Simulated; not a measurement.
RbOH (Cmc2_1) from a database structure, relaxed with r2SCAN, was run under altered settings. All numbers are computed, without spin polarisation but where a row says otherwise.

```yaml
crystal:
  lattice:
    - [2.05953, -5.41861, 0.00000]
    - [2.05953, 5.41861, 0.00000]
    - [0.00000, 0.00000, 4.21886]
  atoms:
    - { symbol: Rb, position: [0.63800, 0.36200, 0.26194] }
    - { symbol: Rb, position: [0.36200, 0.63800, 0.76194] }
    - { symbol: H, position: [0.96575, 0.03425, 0.39454] }
    - { symbol: H, position: [0.03425, 0.96575, 0.89454] }
    - { symbol: O, position: [0.89965, 0.10035, 0.23891] }
    - { symbol: O, position: [0.10035, 0.89965, 0.73891] }
```

The base run's other keys:
```yaml
kpoints:
  mp_grid: { grid: [4, 4, 4] }
hamiltonian:
  xc: hse06
scf:
  occupations: { method: fixed }
  n_extra_bands: 5
```

It takes 11 iterations with 1831 plane waves at 420 eV and 21 k points, and leaves a mean stress of +0.49 GPa. The gap over this mesh is 5.323 eV. It ran on 4 threads of Arm Neoverse N1 (shared host).

Outcomes, with energy and stress as changes against the base:
```tsv
setting	outcome	ΔF (meV/atom)	Δ mean stress (GPa)	gap on the mesh (eV)	iterations	wall time
PBE hybrid, exx coeff 0.2, omega 0.1 1/Å	converged	–	+0.3	5.281	11	43 s
scf.mixing.preconditioner: resta	converged	0.0	0.0	5.323	12	44 s
```
A dash marks a value that wasn't obtained or can't be compared. Stress is positive in compression. The base took 44 s.

- PBE hybrid, exx coeff 0.2, omega 0.1 1/Å. That is 20 % exact exchange, screened with ω = 0.1 1/Å, against HSE06's 25 % screened at 0.208 1/Å. The mean stress moves by +0.3 GPa and the gap on the mesh by -0.042 eV (to 5.281). Totals of different functionals aren't comparable. The program warns that on this mesh the truncation of the exchange isn't bounded, so part of the change can be an error of the mesh.

Within 1 meV an atom, 0.1 GPa and 0.005 eV of the base stay: scf.mixing.preconditioner: resta.

The program warns that its thresholds are loose for a hybrid's stress.

The meshes of the hybrids are coarse, so their gaps aren't converged to the digits shown.
